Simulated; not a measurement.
# NaTiSi2O6, one structure, two calculations

Cell: a measured structure from the Crystallography Open Database (COD) whose atoms were relaxed with PBE, the cell held.

Space group C2/c (No. 15); a = 9.7020, b = 8.8798, c = 5.3045 Å, β = 106.83°.

| site | Wyckoff | site symmetry | x | y | z |
| --- | --- | --- | --- | --- | --- |
| Na | 4e | 2 | 0.5000 | 0.8012 | 0.7500 |
| Ti | 4e | 2 | 0.5000 | 0.4116 | 0.7500 |
| Si | 8f | 1 | 0.2959 | 0.0921 | 0.7441 |
| O9 | 8f | 1 | 0.1199 | 0.0851 | 0.6505 |
| O13 | 8f | 1 | 0.3650 | 0.2572 | 0.8111 |
| O17 | 8f | 1 | 0.3558 | 0.0099 | 0.5167 |

One atom of each set is listed; the run and its k-mesh use a cell of 20 atoms with edges of 6.58, 6.58, 5.30 Å.

First run. Level of theory: DFT, PBE, plane waves and PAW, scalar-relativistic, collinear spin, 420 eV cutoff, Γ-centred 5×5×7 k-points, Fermi–Dirac smearing 0.05 eV. Start moments as typed (μB): 1 on each Ti, none on the rest.

| site | V_zz (10²¹ V/m²) | η | m (μB) |
| --- | --- | --- | --- |
| Na | 1.22 | 0.26 | 0.00 |
| Ti | -1.58 | 0.22 | 0.65 |
| Si | -2.96 | 0.21 | 0.00 |
| O9 | 5.20 | 0.52 | 0.00 |
| O13 | 6.13 | 0.11 | 0.00 |
| O17 | 9.11 | 0.15 | 0.00 |

Second run. The same atoms and settings, except that the cutoff is 550 eV.

(1) What does the second run give?

## Answers

(1) 

```tsv
site	V_zz	η	change of V_zz	m (μB)
Na	1.22	0.26	0.00	0.00
Ti	-1.58	0.22	0.00	0.65
Si	-2.96	0.21	0.00	0.00
O9	5.22	0.52	+0.02	0.00
O13	6.15	0.11	+0.02	0.00
O17	9.13	0.15	+0.02	0.00
```

No V_zz moves by more than 0.02.

At this cell the principal stresses reach 5 GPa in size with PBE, which can matter for small gradients. With a gap of 0.16 eV under a smearing of 0.05 eV the band edges are partly filled, so small gradients can hang on the smearing and the k-mesh. All moments are parallel here, as the start or the cell imposes; many such compounds order antiparallel, where fields and spin densities carried over to other atoms largely cancel. The magnetic order is the one that the run reached from its start moments, not necessarily the measured one.

Of two timed runs behind this (inputs of 20 atoms), the shorter took 91 s of wall time and the longer 3.5 min, on 4 threads of Intel Xeon Platinum 8375C (Ice Lake). Launch command: `dft run input.yaml --threads 4 --pin off --max-ram 8192MiB --backend cpu --events-out ev --progress --plain --runs-dir out`. The hosts were shared, and the program was a development build.
